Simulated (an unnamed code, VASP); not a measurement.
MgTe in VASP and in the unnamed code

```
Mg Te
1.0
     0.05945    2.88673    2.88673
     2.94618    0.00000    2.94618
     2.94618    2.94618    0.00000
Mg Te
1 1
Direct
  0.00000 0.00000 0.00000
  0.50000 0.50000 0.50000
```

Alike in both runs: task single point; functional PBEsol; k mesh 10 × 10 × 10; occupations gaussian, width 0.05 eV; no spin polarisation.

```csv
,VASP,unnamed code
version,VASP 6.6.1,unnamed code
potentials or method,"VASP PAW PBE potentials, release 64 (Mg, Te)","scalar-relativistic, plane waves, PAW"
plane-wave cutoff (eV),520,420
valence electrons in the cell,8,26
```

VASP gave:

| Property | Result |
| --- | --- |
| gap on the k mesh at the Fermi level (eV) | 0.24 |
| least direct gap on the mesh (eV) | 2.27 |
| pressure (GPa) | 2.1 |
| largest component of the traceless stress (GPa) | 0.63 |

Q: What did the unnamed code give for the same quantities?

A: gap on the k mesh at the Fermi level (eV): 0.25; least direct gap on the mesh (eV): 2.27; pressure (GPa): 2.0; largest component of the traceless stress (GPa): 0.63.

The functional is the same, so the differences come from potentials, cutoffs and numerics. The two sets of potentials don't hold the same shells in valence.

Caveats: the PAW data sets were made with another functional, which shifts forces and pressure a little (VASP); spin-orbit coupling is left out, which moves the levels of the heavy elements. A k mesh can miss the band edges.

How long it took:

|  | VASP | unnamed code |
| --- | --- | --- |
| wall time | not given | 5.5 s |
| run on | 1 core | 1 thread |
| processor | Intel Xeon Platinum 8488C (Sapphire Rapids) | not recorded |
| launch command | `mpirun -np 1 vasp_std > vasp.out` | `dft run input.yaml --threads 1 --pin off --max-ram 1331MiB --backend cpu --events-out ev --progress --plain --runs-dir out` |

Each run was timed once on a host shared with other jobs, which can slow it. A time includes anything else that the run computed. The unnamed code was a development build.
